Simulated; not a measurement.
Does relaxation matter for the field gradients of Al2ZnS4?

Start: a structure deposited in the COD, taken as it stands.

```cif
data_Al2ZnS4
_symmetry_space_group_name_H-M 'Fd-3m:1'
_symmetry_Int_Tables_number 227
_cell_length_a 10.0050
_cell_length_b 10.0050
_cell_length_c 10.0050
_cell_angle_alpha 90.000
_cell_angle_beta 90.000
_cell_angle_gamma 90.000
loop_
_atom_site_label
_atom_site_type_symbol
_atom_site_symmetry_multiplicity
_atom_site_Wyckoff_symbol
_atom_site_fract_x
_atom_site_fract_y
_atom_site_fract_z
Al Al 16 c 0.6250 0.6250 0.1250
Zn Zn 8 b 0.0000 0.0000 0.5000
S S 32 e 0.8600 0.8600 0.3600
```

One atom of each set is listed; the run and its k-mesh use a cell of 14 atoms with edges of 7.07, 7.07, 7.07 Å.

The numbers come from a DFT calculation (PBE, plane waves and PAW, scalar-relativistic, 420 eV cutoff, Γ-centred 5×5×5 k-points, Fermi–Dirac smearing 0.02 eV).

The largest force at the start is 1.8 eV/Å. Relaxing the ions at fixed cell moves them by 0.098 Å at most (atom 7, S) and 0.074 Å rms.

```
site  moved (Å)              first shell before               first shell after  V_zz before (10²¹ V/m²)  η before
  Al      0.000                   6 S at 2.36 Å                   6 S at 2.41 Å                    -0.47      0.00
   S      0.098  3 Al at 2.36 Å, 1 Zn at 2.43 Å  1 Zn at 2.33 Å, 3 Al at 2.41 Å                     2.67      0.00
```

Task: How do the gradients change?

Result: 

```
site  V_zz after  η after  change of V_zz
  Al       -0.20     0.00           +0.27
   S        3.10     0.00           +0.43
```

The largest change of V_zz is on S, from 2.67 to 3.10. In per cent, |V_zz| changes by +16 on S (all sites that start above 0.5). Sites without a gradient aren't listed.

Before: At this cell the principal stresses reach 5 GPa in size with PBE, which can matter for small gradients.

Cost: of two timed runs behind this (inputs of 14 atoms), the shorter took 15 s of wall time and the longer 40 s, on one thread of Arm Neoverse V1. Launch command: `dft run input.yaml --threads 1 --pin off --max-ram 2560MiB --backend cpu --events-out ev --progress --plain --runs-dir out`. The hosts were shared, and the program was a development build.
